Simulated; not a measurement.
The cell is an 11-atom cell of BaY2F8 (C2/m) from a materials database; cell and atoms were relaxed with r2SCAN. It is monoclinic, C2/m (No. 12); conventional cell a = 6.980 Å, b = 10.497 Å, c = 4.267 Å, β = 99.9°, 14.00 Å³ an atom. Around Ba lie 12 F at 2.72–2.92 Å; around Y lie 8 F at 2.24–2.32 Å; around F lie 2 Y at 2.28–2.32 Å and 2 Ba at 2.86–2.92 Å; around F lie 2 Y at 2.26 Å and 1 Ba at 2.73 Å; around F lie 2 Y at 2.24 Å and 1 Ba at 2.72 Å.

```xyz
11
Lattice="3.4898 -5.2484 -0.0038 3.4898 5.2484 -0.0038 -0.7272 0.0000 4.2047" Properties=species:S:1:pos:R:3 pbc="T T T"
Ba   -0.3636    0.0000    2.1023
Y     3.4898    1.8487   -0.0038
Y     3.4898   -1.8487   -0.0038
F     4.9909    1.4672    3.9343
F     4.9909   -1.4672    3.9343
F     4.0459    0.0000    1.1658
F     3.1262   -2.5328    2.0985
F     3.1262    2.5328    2.0985
F     2.2065    0.0000    3.0312
F     1.2616    1.4672    0.2627
F     1.2616   -1.4672    0.2627
```

The questions ask for values computed with a PAW code on this geometry. The values are computed, non-magnetic, and not measurements.

Question: What gap does PBE give, and where are the band edges?

Answer: The PBE gap is indirect, 7.30 eV (M to Γ), below the direct gap of 7.40 eV at Γ.

Question: Estimate the gap with PBE+SOC on 4×4×6.

Answer: The PBE+SOC gap is indirect, 7.30 eV (M to Γ), below the direct gap of 7.40 eV at Γ. The gap differs by 0.00 eV from PBE's.

Question: How does the gap change from PBE to r2SCAN (4×4×6)?

Answer: With r2SCAN the valence top lies at M and the conduction bottom at Γ, 7.98 eV higher; the smallest vertical gap, at Γ, is 8.08 eV. The gap differs by +0.68 eV from PBE's.

Question: How does the gap change from PBE to HSE06 (4×4×4)?

Answer: HSE06 gives an indirect gap of 9.50 eV, from M to Γ; the least direct gap is 9.58 eV at Γ. The gap differs by +2.20 eV from PBE's.

Question: What does PBE0 give for the gap (4×4×4 mesh)?

Answer: With PBE0 the valence top lies at M and the conduction bottom at Γ, 10.28 eV higher; the smallest vertical gap, at Γ, is 10.36 eV. The gap differs by +2.98 eV from PBE's.

Only the levels marked +SOC include spin-orbit coupling.

The meshes of the hybrids are coarse, so their gaps aren't converged to the digits shown.

Run times: 7 timed runs behind this (inputs of 11 atoms) took 8.6 to 64 s of wall time each (median 29 s), on one NVIDIA H100 GPU, with 2 threads of AMD EPYC 7R13 (Zen 3). Of these: PBE band structure, 9.3 s; r2SCAN single point, 10 s; PBE relaxation, 29 s; r2SCAN relaxation, 34 s; PBE0 single point, 62 s; HSE06 single point, 64 s. The times give a sense of scale, and aren't a controlled comparison. The hosts were shared, so the times are rough. The program was a development build.
